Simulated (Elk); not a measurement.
Momentum density of ZrO$_{2}$ (P4_2/nmc)

```
Zr O
1.0
     3.59610    0.00000    0.00000
     0.00000    3.59610    0.00000
     0.00000    0.00000    5.17700
Zr O
2 4
Direct
  0.00000 0.00000 0.00000
  0.50000 0.50000 0.50000
  0.00000 0.50000 0.20300
  0.00000 0.50000 0.70300
  0.50000 0.00000 0.29700
  0.50000 0.00000 0.79700
```

The conventional cell has a = 3.596 Å, b = 3.596 Å, c = 5.177 Å, α = 90.00°, β = 90.00°, γ = 90.00°. Zr (atom 1) has 8 O at 2.08 to 2.37 Å as nearest neighbours. O (atom 3) has 4 Zr at 2.08 to 2.37 Å as nearest neighbours.

Unless marked otherwise, the numbers come from LDA, all-electron APW+lo in Elk 11.2.3 with local patches, scalar-relativistic. k mesh 6×6×4, Fermi-Dirac smearing of 0.027 eV, RKmax 7.5. Cell and positions are as listed in the database, not relaxed.

The momentum density of the 48 electrons in bands (cores left out) is summed up to 8 bohr⁻¹ and integrated over planes: J(p) = ∬ ρ(p) d²p⊥, in electrons a cell per bohr⁻¹, impulse approximation, no correlation correction.

What are the directional profiles (Cartesian directions)?

| p (bohr⁻¹) | J[x] | J[z] |
| --- | --- | --- |
| 0.00 | 19.037 | 19.059 |
| 0.25 | 18.591 | 18.587 |
| 0.50 | 17.143 | 17.001 |
| 0.75 | 14.592 | 14.457 |
| 1.00 | 11.145 | 11.334 |
| 1.25 | 7.667 | 7.787 |
| 1.50 | 4.686 | 4.625 |
| 1.75 | 2.860 | 2.804 |
| 2.00 | 1.870 | 1.881 |
| 2.25 | 1.322 | 1.342 |
| 2.50 | 0.974 | 1.041 |
| 2.75 | 0.751 | 0.761 |
| 3.00 | 0.596 | 0.563 |
| 3.25 | 0.483 | 0.451 |
| 3.50 | 0.398 | 0.388 |
| 3.75 | 0.337 | 0.350 |
| 4.00 | 0.289 | 0.303 |

How many electrons have |p| along the first direction under 4 bohr⁻¹, and how large is the anisotropy?

Twice the area under J[x] is 46.54 (the cutoff trims the planes, and the coarse grid in p adds an error of a per cent or so) of 48; the rest lies at higher momentum, in the tails that orthogonality to the cores and any tightly bound shells give, or beyond the cutoff. Against J[x], the largest difference is J[z] − J[x] near p = 1.00, 0.190, or 1.0 % of J(0).

What does TB-mBJ change at p = 0?

J[x](0) goes from 19.037 to 18.786.

Limits of these numbers: this form is stable only when hot or under pressure; cold crystals distort or take another structure; this read-out of Elk was held against a second program or published values on a few crystals only.

Timing: of two timed runs behind this (inputs of 6 atoms), the shorter needed 5.5 min of wall time and the longer 5.7 min, on 2 threads of Intel Xeon Platinum 8375C (Ice Lake). Launch command: `OMP_NUM_THREADS=2 elk`. The hosts were shared, so the times are rough.
